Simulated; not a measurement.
**BiO under changes of volume**

One of the cells (21.630 Å³/atom); the others are scaled copies at fixed shape and fractional positions:

```xyz
2
Lattice="1.9999 1.1546 3.1223 -1.9999 1.1546 3.1223 0.0000 -2.3093 3.1223" Properties=species:S:1:pos:R:3 pbc="T T T"
Bi    0.0000    0.0000    0.0681
O     0.0000    0.0000    2.5078
```

The cell comes from a database or a generator and needn't be the stable form of this composition.

| Quantity | Value |
| --- | --- |
| Program | unnamed code |
| Functional | PBE |
| Potentials or basis | built-in PAW |
| Cutoff | 420 eV (not typed: the program's choice for these potentials) |
| k mesh | 8 × 8 × 8 |
| Occupations | fermi-dirac, width 0.05 eV |
| Spin | no spin polarisation |

```tsv
volume (Å³/atom)	energy over the lowest point (meV/atom)	pressure (GPa)	largest force (eV/Å)
20.332	25.21	6.1	0.016
20.765	11.58	4.0	0.005
21.197	3.41	2.1	0.005
21.630	0.00	0.4	0.014
22.063	0.95	-1.1	0.022
22.495	?	?	?
22.928	14.14	-3.7	0.037
```

Q: What does the run at 22.495 Å³/atom give?

A: Energy over the lowest point 5.80 meV/atom; pressure -2.5 GPa; largest force 0.030 eV/Å.

Worked out: A Birch-Murnaghan fit of order 3 (a polynomial in V^(-2/3)) to the other rows has its minimum at 21.75 Å³/atom with B0 = V·E''(V) = 78 GPa and B' = 4.4 at fixed shape and positions, which overstates the stiffness. It gives 5.79 meV/atom at 22.495 Å³/atom, against the run's 5.80, and -dE/dV = -2.5 GPa, against -2.5.

Energies are extrapolated to zero smearing.

Caveats: an odd number of electrons without spin polarisation forces a metal; a magnetic or distorted state may lie lower.

Time and hardware: 7 timed runs behind this (PBE single point; inputs of 2 atoms) took 1.6 to 2.4 s of wall time each (median 1.7 s), on 2 threads of Arm Neoverse V2. Launch command: `dft run input.yaml --threads 2 --pin off --max-ram 5120MiB --backend cpu --events-out ev --progress --plain --runs-dir out`. The hosts were shared, and the program was a development build.
